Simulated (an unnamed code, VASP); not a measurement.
## BeH2O2 (Behoite (deuterated)): VASP beside the unnamed code

```
Be H O
1.0
     4.52600    0.00000    0.00000
     0.00000    4.63180    0.00000
     0.00000    0.00000    7.01920
Be H O
4 8 8
Direct
  0.04241 0.69246 0.62614
  0.45759 0.30754 0.12614
  0.54241 0.80754 0.37386
  0.95759 0.19246 0.87386
  0.27550 0.08998 0.57929
  0.22450 0.91002 0.07929
  0.77550 0.41002 0.42071
  0.72450 0.58998 0.92071
  0.35365 0.41059 0.78486
  0.14635 0.58941 0.28486
  0.85365 0.08941 0.21514
  0.64635 0.91059 0.71514
  0.17173 0.11394 0.05664
  0.32827 0.88606 0.55664
  0.67173 0.38606 0.94336
  0.82827 0.61394 0.44336
  0.15647 0.39388 0.72529
  0.34353 0.60612 0.22529
  0.65647 0.10612 0.27471
  0.84353 0.89388 0.77471
```

Alike in both runs: functional PBE; k mesh 5 × 5 × 3; occupations fermi-dirac, width 0.02 eV; no spin polarisation.

The unnamed code relaxed the structure, and its values are those at the end. VASP's run is a single point on that final structure, the one shown.

|  | VASP | unnamed code |
| --- | --- | --- |
| version | VASP 6.6.1 | unnamed code |
| potentials or method | VASP PAW PBE potentials, release 64 (Be, H, O) | plane-wave PAW, scalar-relativistic |
| plane-wave cutoff (eV) | 520 | 420 |
| valence electrons in the cell | 64 | 64 |

VASP gave:

* gap on the k mesh at the Fermi level (eV): 5.74
* pressure (GPa): 1.0
* rms of the force components (eV/Å): 0.045

Task: What did the unnamed code give for the same quantities?

Result: gap on the k mesh at the Fermi level (eV): 5.75; pressure (GPa): 0.9; rms of the force components (eV/Å): 0.007.

The unnamed code warned: «stress_scf_threshold_loose».

Caveats: an odd mesh through Γ misses points on the zone boundary, where band edges often lie.

How long it took:

- unnamed code: 59 s of wall time on 1 thread of an Arm Neoverse V1, started by `dft run input.yaml --threads 1 --pin off --max-ram 2560MiB --backend cpu --events-out ev --progress --plain --runs-dir out`.

Each run was timed once on a host shared with other jobs, which can slow it. The unnamed code's time covers its whole relaxation, of 5 steps. The unnamed code was a development build.
